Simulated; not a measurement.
BaSi₂, DFT, LDA, all-electron PAW with datasets made for the crystal, scalar-relativistic, run on 1 thread of Arm Neoverse V1 on a shared host.

The geometry is COD entry 1527353, unchecked; take it as a test cell. The listed cell was then made from it by scaling, straining or moving an atom.

Command: `dft run input.yaml --threads 1 --pin off --max-ram 4096MiB --backend cpu --events-out ev --progress --plain --runs-dir out`

```yaml
crystal:
  lattice:
    - [4.0738000094, 0.0, 0.0]
    - [-2.0369000047, 3.5280142981, 0.0]
    - [0.0, 0.0, 5.365299042]
  atoms:
    - { symbol: Ba, position: [0.0, 0.0, 0.0] }
    - { symbol: Si, position: [0.3333333333, 0.6666666667, 0.432] }
    - { symbol: Si, position: [0.6666666667, 0.3333333333, 0.568] }
kpoints:
  mp_grid: { grid: [12, 12, 8] }
scf:
  occupations: { method: fermi_dirac, width: 0.08 }
hamiltonian:
  xc: lda
  pseudopotentials: { kind: all_electron, datasets: crystal }
output:
  forces: true
  stress: true
  eigenvalues: true
  efg: { contact_densities: true }
```

(1) How large is the problem that the program sets up?

(2) About how long does it take, and how much memory does it use?

(3) And the same cell and mesh by PAW (frozen-core files), asked for forces, stress, eigenvalues, efg, write_density, write_potential, elf, on the same hardware?

## Answers

(1) 131 irreducible k-points, 565 plane waves at Γ, 14 bands.

(2) 18 s of wall time for 8 SCF iterations, with a peak of 0.58 GiB. Times on shared machines scatter by tens of per cent.

(3) 13 s, peak memory 0.47 GiB.
